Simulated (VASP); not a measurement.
# BPO4 (I-4) in VASP: equation of state, part 2 of 2

VASP 6.6.1.

## Step 4: Equation of state, PBE, 10.18 Å³/atom (volume scaled by 0.98)

File INCAR:

```
PREC = Accurate
ENCUT = 520
EDIFF = 1E-7
ISMEAR = -1
SIGMA = 0.05
LREAL = False
LASPH = True
NELM = 60
ALGO = Normal
ISIF = 2
LWAVE = False
LCHARG = False
GGA = PE
NBANDS = 25
```

File KPOINTS:

```
regular mesh
0
Gamma
  9 9 9
```

File POSCAR:

```
BPO4
1.0
   -2.1514626492      2.1514626492      3.2977174494
    2.1514626492     -2.1514626492      3.2977174494
    2.1514626492      2.1514626492     -3.2977174494
P O B
1 4 1
Direct
    0.0000000000      0.0000000000      0.0000000000
    0.0070000000      0.6090000000      0.8780000000
    0.8710000000      0.9930000000      0.6020000000
    0.7310000000      0.1290000000      0.1220000000
    0.3910000000      0.2690000000      0.3980000000
    0.7500000000      0.2500000000      0.5000000000
```

Run with:

```
> cat potpaw_PBE.64/P/POTCAR potpaw_PBE.64/O/POTCAR potpaw_PBE.64/B/POTCAR > POTCAR
> mpirun -np 1 vasp_std > vasp.out
```

Wall time 2.1 min (1 thread of Intel Xeon Platinum 8488C (Sapphire Rapids), shared host); peak memory 0.27 GiB.

The run converged. Its results:

```yaml
Free_energy: -45.5319 eV
Pressure: 12.5 GPa
Largest_force: 1.475 eV/Å
Band_gap_on_the_k_mesh: 7.68 eV, indirect (least direct gap 7.88 eV)
```

Caveat: an odd mesh through Γ misses points on the zone boundary, where band edges often lie; forces of over 1 eV/Å show positions far from the minimum, so gaps and moduli don't describe the material at rest.

## Step 5: Equation of state, PBE, 10.59 Å³/atom (volume scaled by 1.02)

File INCAR:

```
SYSTEM = BPO4
PREC     = Accurate       ! precision mode
ENCUT    = 520            ! plane-wave cutoff, eV
EDIFF    = 1E-7           ! SCF threshold, eV
ISMEAR   = -1             ! smearing method
SIGMA    = 0.05           ! smearing width, eV
LREAL    = .FALSE.        ! projectors in reciprocal space
LASPH    = .TRUE.         ! aspherical terms in the spheres
NELM     = 100            ! most SCF steps
ALGO     = Normal         ! electronic algorithm
ISIF     = 2              ! what is computed and relaxed
LWAVE    = .FALSE.        ! write WAVECAR
LCHARG   = .FALSE.        ! write CHGCAR
GGA      = PE             ! functional
NBANDS   = 25             ! bands
```

File KPOINTS:

```
Automatic mesh
0
G
  9 9 9
  0 0 0
```

Changes to POSCAR since step 4:

```diff
@@ -2,5 +2,5 @@
 1.0
-   -2.1514626492      2.1514626492      3.2977174494
-    2.1514626492     -2.1514626492      3.2977174494
-    2.1514626492      2.1514626492     -3.2977174494
+   -2.1803447889      2.1803447889      3.3419873957
+    2.1803447889     -2.1803447889      3.3419873957
+    2.1803447889      2.1803447889     -3.3419873957
 P O B
```

Run with:

```
> cat potpaw_PBE.64/P/POTCAR potpaw_PBE.64/O/POTCAR potpaw_PBE.64/B/POTCAR > POTCAR
> mpirun -np 1 vasp_std > vasp.out
```

It took 2.4 min on 1 thread of Intel Xeon Platinum 8488C (Sapphire Rapids), shared host; peak memory 0.29 GiB.

Results (log left out):

- Free energy: -45.6573 eV
- Pressure: 3.2 GPa
- Largest force: 1.431 eV/Å
- Band gap on the k mesh: 7.28 eV, indirect (least direct gap 7.49 eV)

Caveat: an odd mesh through Γ misses points on the zone boundary, where band edges often lie; forces of over 1 eV/Å show positions far from the minimum, so gaps and moduli don't describe the material at rest.

## Step 6: Equation of state, PBE, 10.80 Å³/atom (volume scaled by 1.04)

File INCAR:

```
  PREC = Accurate
  ENCUT = 520
  EDIFF = 1E-7
  ISMEAR = -1
  SIGMA = 0.05
  LREAL = F
  LASPH = T
  NELM = 100
  ALGO = Normal
  ISIF = 2
  LWAVE = F
  LCHARG = F
  GGA = PE
  NBANDS = 25
```

File KPOINTS:

```
regular mesh
0
Gamma
  9 9 9
```

Changes to POSCAR since step 5:

```diff
@@ -2,5 +2,5 @@
 1.0
-   -2.1803447889      2.1803447889      3.3419873957
-    2.1803447889     -2.1803447889      3.3419873957
-    2.1803447889      2.1803447889     -3.3419873957
+   -2.1945032687      2.1945032687      3.3636892207
+    2.1945032687     -2.1945032687      3.3636892207
+    2.1945032687      2.1945032687     -3.3636892207
 P O B
```

Potentials or basis: VASP PAW PBE potentials, release 64 (P, O, B).

Run with:

```
> cat potpaw_PBE.64/P/POTCAR potpaw_PBE.64/O/POTCAR potpaw_PBE.64/B/POTCAR > POTCAR
> mpirun -np 1 vasp_std > vasp.out
```

Wall time 2.2 min (1 thread of Intel Xeon Platinum 8488C (Sapphire Rapids), shared host); peak memory 0.29 GiB.

Results (log left out):

```yaml
Free_energy: -45.6693 eV
Pressure: -0.7 GPa
Largest_force: 1.481 eV/Å
Band_gap_on_the_k_mesh: 7.09 eV, indirect (least direct gap 7.29 eV)
```

Caveat: an odd mesh through Γ misses points on the zone boundary, where band edges often lie; forces of over 1 eV/Å show positions far from the minimum, so gaps and moduli don't describe the material at rest.

## Step 7: Equation of state, PBE, 11.01 Å³/atom (volume scaled by 1.06)

File INCAR:

```
ALGO = Normal
EDIFF = 1E-7
ENCUT = 520
GGA = PE
ISIF = 2
ISMEAR = -1
LASPH = T
LCHARG = F
LREAL = F
LWAVE = F
NBANDS = 25
NELM = 60
PREC = Accurate
SIGMA = 0.05
```

File KPOINTS:

```
k-points
0
Gamma
  9 9 9
```

Changes to POSCAR since step 6:

```diff
@@ -2,5 +2,5 @@
 1.0
-   -2.1945032687      2.1945032687      3.3636892207
-    2.1945032687     -2.1945032687      3.3636892207
-    2.1945032687      2.1945032687     -3.3636892207
+   -2.2084813734      2.2084813734      3.3851145704
+    2.2084813734     -2.2084813734      3.3851145704
+    2.2084813734      2.2084813734     -3.3851145704
 P O B
```

Run with:

```
> cat potpaw_PBE.64/P/POTCAR potpaw_PBE.64/O/POTCAR potpaw_PBE.64/B/POTCAR > POTCAR
> mpirun -np 1 vasp_std > vasp.out
```

Run time: 2.3 min. Hardware: 1 thread of Intel Xeon Platinum 8488C (Sapphire Rapids), shared host; peak memory 0.29 GiB.

It converged, with:

* Free energy: -45.6515 eV
* Pressure: -4.4 GPa
* Largest force: 1.561 eV/Å
* Band gap on the k mesh: 6.89 eV, indirect (least direct gap 7.09 eV)

Caveat: an odd mesh through Γ misses points on the zone boundary, where band edges often lie; forces of over 1 eV/Å show positions far from the minimum, so gaps and moduli don't describe the material at rest.

## Step 8: Equation of state, PBE

Potentials or basis: VASP PAW PBE potentials, release 64 (P, O, B).

No new run: the results of the series are fitted here.

Results:

```
Equilibrium volume                        : 10.78 Å³/atom
Bulk modulus at fixed shape and positions : 200 GPa
Pressure derivative of the bulk modulus   : 4.1
```

Energy against volume, from the lowest point:
```
volume (Å³/atom)  energy (meV/atom)
           9.761              70.51
           9.969              43.03
          10.176              22.91
          10.384               9.43
          10.592               2.00
          10.799               0.00
          11.007               2.96
```

Caveat: the cell was scaled at fixed shape and fractional positions, which overstates the stiffness of a crystal with free parameters, most of all of layers and chains.
